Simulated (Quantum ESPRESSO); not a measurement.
# MnPt (P4/mmm) in Quantum ESPRESSO: convergence with k mesh

Aim: find how far k mesh must go before the results for MnPt settle, at r2SCAN. This setting moves, with any that are tied to it; all else stays.

Everything below comes from runs of Quantum ESPRESSO 7.5. Logs are shortened: lines on timing, memory, paths and dates and some standing lists are left out, and cuts for length are marked.

**1. The structure**

The structure is tetragonal, space group P4/mmm (No. 123). Conventional cell: a = 2.830 Å, b = 2.830 Å, c = 3.660 Å, α = 90.00°, β = 90.00°, γ = 90.00°. Around Pt (site symmetry 4/mmm) lie 8 Mn at 2.71 Å and 4 Pt at 2.83 Å. Mn (site symmetry 4/mmm) has 8 Pt at 2.71 Å and 4 Mn at 2.83 Å as nearest neighbours.

**2. With k mesh 1 × 1 × 1**

Contents of pw.in:

```
&CONTROL
  calculation = 'scf'
  prefix = 'pwscf'
  outdir = './tmp'
  pseudo_dir = './pseudo'
  tprnfor = .true.
  disk_io = 'nowf'
/
&SYSTEM
  ibrav = 0
  nat = 2
  ntyp = 2
  ecutwfc = 96
  nbnd = 27
  input_dft = 'r2scan'
  occupations = 'smearing'
  smearing = 'fd'
  degauss = 0.00367493
  nspin = 2
  starting_magnetization(1) = 0
  starting_magnetization(2) = 0.2667
  nosym = .true.
/
&ELECTRONS
  conv_thr = 1d-08
  electron_maxstep = 120
  mixing_beta = 0.3
/
ATOMIC_SPECIES
Pt   195.0840 Pt.upf
Mn    54.9380 Mn.upf
CELL_PARAMETERS angstrom
   2.8300000000    0.0000000000    0.0000000000
   0.0000000000    2.8300000000    0.0000000000
   0.0000000000    0.0000000000    3.6600000000
ATOMIC_POSITIONS crystal
Pt     0.5000000000    0.5000000000    0.5000000000
Mn     0.0000000000    0.0000000000    0.0000000000
K_POINTS automatic
1 1 1 0 0 0
```

Potentials or basis: PseudoDojo 0.4.1 SR PBE standard.

Command:

```console
$ OMP_NUM_THREADS=1 pw.x -in pw.in > pw.out
```

It took 13 s on 1 thread of Arm Neoverse V2, shared host; peak memory 0.1 GiB.

The run converged, but runs of this kind are known to go wrong with this program or these potentials, so none of its numbers is taken as a property of the crystal.

Caveat: the k mesh is coarse (spacing up to 2.22 Å⁻¹), so the values aren't converged; a meta-GGA on potentials with a model core is unreliable; spin-orbit coupling is left out, which moves the levels of the heavy elements; an odd mesh through Γ misses points on the zone boundary, where band edges often lie.

**3. With k mesh 2 × 2 × 1**

Changes to pw.in since step 2:

```diff
@@ -39,2 +39,2 @@
 K_POINTS automatic
-1 1 1 0 0 0
+2 2 1 0 0 0
```

Potentials or basis: PseudoDojo 0.4.1 SR PBE standard.

Command:

```console
$ OMP_NUM_THREADS=1 pw.x -in pw.in > pw.out
```

It took 58 s on 1 thread of Arm Neoverse V2, shared host; peak memory 0.1 GiB.

The run converged, but runs of this kind are known to go wrong with this program or these potentials, so none of its numbers is taken as a property of the crystal.

Caveat: the k mesh is coarse (spacing up to 1.72 Å⁻¹), so the values aren't converged; a meta-GGA on potentials with a model core is unreliable.

**4. With k mesh 2 × 2 × 2**

Changes to pw.in since step 3:

```diff
@@ -39,2 +39,2 @@
 K_POINTS automatic
-2 2 1 0 0 0
+2 2 2 0 0 0
```

Command:

```console
$ OMP_NUM_THREADS=1 pw.x -in pw.in > pw.out
```

Run time: 2.2 min. Hardware: 1 thread of Arm Neoverse V2, shared host; peak memory 0.12 GiB.

The run converged, but runs of this kind are known to go wrong with this program or these potentials, so none of its numbers is taken as a property of the crystal.

Caveat: the k mesh is coarse (spacing up to 1.11 Å⁻¹), so the values aren't converged; a meta-GGA on potentials with a model core is unreliable.

**5. With k mesh 3 × 3 × 2**

Changes to pw.in since step 4:

```diff
@@ -39,2 +39,2 @@
 K_POINTS automatic
-2 2 2 0 0 0
+3 3 2 0 0 0
```

Command:

```console
$ OMP_NUM_THREADS=1 pw.x -in pw.in > pw.out
```

It took 80 s on 1 thread of Arm Neoverse V2, shared host; peak memory 0.12 GiB.

The run converged, but runs of this kind are known to go wrong with this program or these potentials, so none of its numbers is taken as a property of the crystal.

Caveat: the k mesh is coarse (spacing up to 0.86 Å⁻¹), so the values aren't converged; a meta-GGA on potentials with a model core is unreliable.

**6. With k mesh 4 × 4 × 3**

Changes to pw.in since step 5:

```diff
@@ -39,2 +39,2 @@
 K_POINTS automatic
-3 3 2 0 0 0
+4 4 3 0 0 0
```

Potentials or basis: PseudoDojo 0.4.1 SR PBE standard.

Command:

```console
$ OMP_NUM_THREADS=1 pw.x -in pw.in > pw.out
```

Run time: 5.8 min. Hardware: 1 thread of Arm Neoverse V2, shared host; peak memory 0.16 GiB.

The run converged, but runs of this kind are known to go wrong with this program or these potentials, so none of its numbers is taken as a property of the crystal.

Caveat: the k mesh is coarse (spacing up to 0.57 Å⁻¹), so the values aren't converged; a meta-GGA on potentials with a model core is unreliable.

**7. With k mesh 5 × 5 × 4**

Changes to pw.in since step 6:

```diff
@@ -39,2 +39,2 @@
 K_POINTS automatic
-4 4 3 0 0 0
+5 5 4 0 0 0
```

Command:

```console
$ OMP_NUM_THREADS=1 pw.x -in pw.in > pw.out
```

Run time: 7.5 min. Hardware: 1 thread of Arm Neoverse V2, shared host; peak memory 0.23 GiB.

The run converged, but runs of this kind are known to go wrong with this program or these potentials, so none of its numbers is taken as a property of the crystal.

Caveat: the k mesh is coarse (spacing up to 0.44 Å⁻¹), so the values aren't converged; a meta-GGA on potentials with a model core is unreliable.

**8. With k mesh 6 × 6 × 4**

Changes to pw.in since step 7:

```diff
@@ -39,2 +39,2 @@
 K_POINTS automatic
-5 5 4 0 0 0
+6 6 4 0 0 0
```

Potentials or basis: PseudoDojo 0.4.1 SR PBE standard.

Command:

```console
$ OMP_NUM_THREADS=1 pw.x -in pw.in > pw.out
```

pw.out:

```text
This program is part of the open-source Quantum ESPRESSO suite
     for quantum simulation of materials; please cite
         "P. Giannozzi et al., J. Phys.:Condens. Matter 21 395502 (2009);
         "P. Giannozzi et al., J. Phys.:Condens. Matter 29 465901 (2017);
         "P. Giannozzi et al., J. Chem. Phys. 152 154105 (2020);
     in publications or presentations arising from this work. More details at

     IMPORTANT: XC functional enforced from input :
     Exchange-correlation= R2SCAN
                           (   0   0   0   0   0 497 498)
     Any further DFT definition will be discarded
     Please, verify this is what you really want

     Message from routine setup :
     BEWARE: nonlinear core correction is not consistent with meta-GGA

     G-vector sticks info
     --------------------
     sticks:   dense  smooth     PW     G-vecs:    dense   smooth      PW
     Sum         877     877    261                25095    25095    4155

     Using Slab Decomposition

     bravais-lattice index     =            0
     lattice parameter (alat)  =       5.3479  a.u.
     unit-cell volume          =     197.8111 (a.u.)^3
     number of atoms/cell      =            2
     number of atomic types    =            2
     number of electrons       =        33.00
     number of Kohn-Sham states=           27
     kinetic-energy cutoff     =      96.0000  Ry
     charge density cutoff     =     384.0000  Ry
     scf convergence threshold =      1.0E-08
     mixing beta               =       0.3000
     number of iterations used =            8  plain     mixing
     Exchange-correlation= R2SCAN
                           (   0   0   0   0   0 497 498)

     celldm(1)=   5.347925  celldm(2)=   0.000000  celldm(3)=   0.000000
     celldm(4)=   0.000000  celldm(5)=   0.000000  celldm(6)=   0.000000

     crystal axes: (cart. coord. in units of alat)
               a(1) = (   1.000000   0.000000   0.000000 )
               a(2) = (   0.000000   1.000000   0.000000 )
               a(3) = (   0.000000   0.000000   1.293286 )

     reciprocal axes: (cart. coord. in units 2 pi/alat)
               b(1) = (  1.000000  0.000000  0.000000 )
               b(2) = (  0.000000  1.000000  0.000000 )
               b(3) = (  0.000000  0.000000  0.773224 )

     PseudoPot. # 1 for Pt read from file:
     Pt.upf
     Pseudo is Norm-conserving + core correction, Zval = 18.0
     Generated using ONCVPSP code by D. R. Hamann
     Using radial grid of 1374 points,  8 beta functions with:
                l(1) =   0
                l(2) =   0
                l(3) =   1
                l(4) =   1
                l(5) =   2
                l(6) =   2
                l(7) =   3
                l(8) =   3

     PseudoPot. # 2 for Mn read from file:
     Mn.upf
     Pseudo is Norm-conserving + core correction, Zval = 15.0
     Generated using ONCVPSP code by D. R. Hamann
     Using radial grid of 1464 points,  6 beta functions with:
                l(1) =   0
                l(2) =   0
                l(3) =   1
                l(4) =   1
                l(5) =   2
                l(6) =   2

     atomic species   valence    mass     pseudopotential
     Pt               18.00   195.08400     Pt( 1.00)
     Mn               15.00    54.93800     Mn( 1.00)

     Starting magnetic structure
     atomic species   magnetization
     Pt              0.000
     Mn              0.267

     No symmetry found

   Cartesian axes

     site n.     atom                  positions (alat units)
         1        Pt     tau(   1) = (   0.5000000   0.5000000   0.6466431  )
         2        Mn     tau(   2) = (   0.0000000   0.0000000   0.0000000  )

     number of k points=    76  Fermi-Dirac smearing, width (Ry)=  0.0037
                       cart. coord. in units 2pi/alat
        k(    1) = (   0.0000000   0.0000000   0.0000000), wk =   0.0069444
        k(    2) = (   0.0000000   0.0000000   0.1933060), wk =   0.0138889
        k(    3) = (   0.0000000   0.0000000  -0.3866120), wk =   0.0069444
        k(    4) = (   0.0000000   0.1666667   0.0000000), wk =   0.0138889
        k(    5) = (   0.0000000   0.1666667   0.1933060), wk =   0.0138889
        k(    6) = (   0.0000000   0.1666667  -0.3866120), wk =   0.0138889
[... 68 lines left out ...]
        k(   75) = (  -0.5000000  -0.5000000   0.1933060), wk =   0.0138889
        k(   76) = (  -0.5000000  -0.5000000  -0.3866120), wk =   0.0069444

     Dense  grid:    25095 G-vectors     FFT dimensions: (  36,  36,  45)

     WARNING: libxc functional with ID  497 depends
      on external parameters: check the user_guide of
      QE if you need to modify them or to check their
      default values.

     WARNING: libxc functional with ID  498 depends
      on external parameters: check the user_guide of
      QE if you need to modify them or to check their
      default values.
     Generating pointlists ...
     new r_m :   0.3953 (alat units)  2.1138 (a.u.) for type    1
     new r_m :   0.3953 (alat units)  2.1138 (a.u.) for type    2

     Initial potential from superposition of free atoms

     starting charge      32.9993, renormalised to      33.0000
     Starting wfcs are   20 randomized atomic wfcs +    7 random wfcs

     Self-consistent Calculation

     iteration #  1     ecut=    96.00 Ry     beta= 0.30
     Davidson diagonalization with overlap
     ethr =  1.00E-02,  avg # of iterations =  5.5

     total energy              =    -442.34370900 Ry
     estimated scf accuracy    <      32.63593023 Ry

     total magnetization       =     3.23 Bohr mag/cell
     absolute magnetization    =     3.32 Bohr mag/cell

     iteration #  2     ecut=    96.00 Ry     beta= 0.30
     Davidson diagonalization with overlap
     ethr =  1.00E-02,  avg # of iterations =  1.1

     total energy              =    -442.23357406 Ry
     estimated scf accuracy    <      21.14498875 Ry

     total magnetization       =     3.44 Bohr mag/cell
     absolute magnetization    =     3.46 Bohr mag/cell

     iteration #  3     ecut=    96.00 Ry     beta= 0.30
     Davidson diagonalization with overlap
     ethr =  1.00E-02,  avg # of iterations =  1.1

     total energy              =    -442.42397692 Ry
     estimated scf accuracy    <      15.87643581 Ry

     total magnetization       =     2.50 Bohr mag/cell
     absolute magnetization    =     2.59 Bohr mag/cell

     iteration #  4     ecut=    96.00 Ry     beta= 0.30
     Davidson diagonalization with overlap
     ethr =  1.00E-02,  avg # of iterations =  1.0

     total energy              =    -442.78777733 Ry
     estimated scf accuracy    <       1.05565548 Ry

     total magnetization       =     4.14 Bohr mag/cell
     absolute magnetization    =     4.18 Bohr mag/cell

     iteration #  5     ecut=    96.00 Ry     beta= 0.30
     Davidson diagonalization with overlap
     ethr =  3.20E-03,  avg # of iterations =  1.0

     total energy              =    -442.78584014 Ry
     estimated scf accuracy    <       0.67353081 Ry

     total magnetization       =     4.11 Bohr mag/cell
     absolute magnetization    =     4.17 Bohr mag/cell

     iteration #  6     ecut=    96.00 Ry     beta= 0.30
     Davidson diagonalization with overlap
     ethr =  2.04E-03,  avg # of iterations =  1.0

     total energy              =    -442.78647302 Ry
     estimated scf accuracy    <       0.14182895 Ry

     total magnetization       =     4.26 Bohr mag/cell
     absolute magnetization    =     4.36 Bohr mag/cell

     iteration #  7     ecut=    96.00 Ry     beta= 0.30
     Davidson diagonalization with overlap
     ethr =  4.30E-04,  avg # of iterations =  1.4

     total energy              =    -442.78283137 Ry
     estimated scf accuracy    <       0.05168371 Ry

     total magnetization       =     4.31 Bohr mag/cell
     absolute magnetization    =     4.43 Bohr mag/cell
[... 28 lines left out ...]
     total magnetization       =     4.40 Bohr mag/cell
     absolute magnetization    =     4.56 Bohr mag/cell

     iteration # 11     ecut=    96.00 Ry     beta= 0.30
     Davidson diagonalization with overlap
     ethr =  1.11E-06,  avg # of iterations =  1.5

     total energy              =    -442.77386046 Ry
     estimated scf accuracy    <       0.00001190 Ry

     total magnetization       =     4.41 Bohr mag/cell
     absolute magnetization    =     4.56 Bohr mag/cell

     iteration # 12     ecut=    96.00 Ry     beta= 0.30
     Davidson diagonalization with overlap
     ethr =  3.61E-08,  avg # of iterations =  1.0

     total energy              =    -442.77389894 Ry
     estimated scf accuracy    <       0.00000091 Ry

     total magnetization       =     4.41 Bohr mag/cell
     absolute magnetization    =     4.56 Bohr mag/cell

     iteration # 13     ecut=    96.00 Ry     beta= 0.30
     Davidson diagonalization with overlap
     ethr =  2.77E-09,  avg # of iterations =  1.8

     total energy              =    -442.77387104 Ry
     estimated scf accuracy    <       0.00000036 Ry

     total magnetization       =     4.41 Bohr mag/cell
     absolute magnetization    =     4.56 Bohr mag/cell

     iteration # 14     ecut=    96.00 Ry     beta= 0.30
     Davidson diagonalization with overlap
     ethr =  1.08E-09,  avg # of iterations =  1.6

     total energy              =    -442.77388955 Ry
     estimated scf accuracy    <       0.00000009 Ry

     total magnetization       =     4.41 Bohr mag/cell
     absolute magnetization    =     4.56 Bohr mag/cell

     iteration # 15     ecut=    96.00 Ry     beta= 0.30
     Davidson diagonalization with overlap
     ethr =  2.72E-10,  avg # of iterations =  1.4

     Magnetic moment per site  (integrated on atomic sphere of radius R)
     atom   1 (R=0.395)  charge= 15.8569  magn=  0.4315
     atom   2 (R=0.395)  charge= 13.5887  magn=  3.9329

     End of self-consistent calculation

     Number of k-points >= 100: set verbosity='high' to print the bands.

     the Fermi energy is    20.0659 ev

!    total energy              =    -442.77388808 Ry
     estimated scf accuracy    <          7.0E-09 Ry
     smearing contrib. (-TS)   =      -0.00060122 Ry
     internal energy E=F+TS    =    -442.77328686 Ry

     The total energy is F=E-TS. E is the sum of the following terms:
     one-electron contribution =    -143.02147078 Ry
     hartree contribution      =      89.12460128 Ry
     xc contribution           =     -47.36160450 Ry
     ewald contribution        =    -341.51481285 Ry

     total magnetization       =     4.41 Bohr mag/cell
     absolute magnetization    =     4.56 Bohr mag/cell

     convergence has been achieved in  15 iterations

     Forces acting on atoms (cartesian axes, Ry/au):

     atom    1 type  1   force =     0.00000001   -0.00000008    0.00000004
     atom    2 type  2   force =    -0.00000001    0.00000008   -0.00000004

     Total force =     0.000000     Total SCF correction =     0.000000
     SCF correction compared to forces is large: reduce conv_thr to get better values

=------------------------------------------------------------------------------=
   JOB DONE.
=------------------------------------------------------------------------------=
```

Run time: 9.8 min. Hardware: 1 thread of Arm Neoverse V2, shared host; peak memory 0.29 GiB.

The run converged, but runs of this kind are known to go wrong with this program or these potentials, so none of its numbers is taken as a property of the crystal.

Caveat: the k mesh is coarse (spacing up to 0.43 Å⁻¹), so the values aren't converged; a meta-GGA on potentials with a model core is unreliable.

**9. Result**

| k mesh | energy less the tightest run, at zero smearing (meV/atom) | absolute moment (μB) | gap on the mesh (eV) | SCF cycles | CPU time (s) | peak memory (GiB) |
| --- | --- | --- | --- | --- | --- | --- |
| 1 × 1 × 1 | -2346.19 | 5.08 | 0.785 | 23 | 13 | 0.1 |
| 2 × 2 × 1 | 312.59 | 3.15 | 0.000 | 28 | 58 | 0.1 |
| 2 × 2 × 2 | 1140.37 | 4.25 | 0.000 | 32 | 130 | 0.12 |
| 3 × 3 × 2 | 4.27 | 4.23 | 0.000 | 16 | 80 | 0.12 |
| 4 × 4 × 3 | 100.69 | 4.59 | 0.000 | 26 | 350 | 0.16 |
| 5 × 5 × 4 | 23.91 | 4.60 | 0.000 | 17 | 450 | 0.23 |
| 6 × 6 × 4 | 0.00 | 4.56 | 0.000 | 15 | 590 | 0.29 |

Against the tightest run, the gap on the mesh stays within 0.01 eV from 2 × 2 × 1 on. Not settled before the last step: the energy (to 1 meV/atom), the absolute moment (to 0.02 μB). Meshes of other sizes hit other points, so gaps and Fermi surfaces needn't settle smoothly. The tightest run that finished is the yardstick and may itself not be fully converged.

Caveats: all runs use coarse meshes; a meta-GGA on potentials with a model core is unreliable.
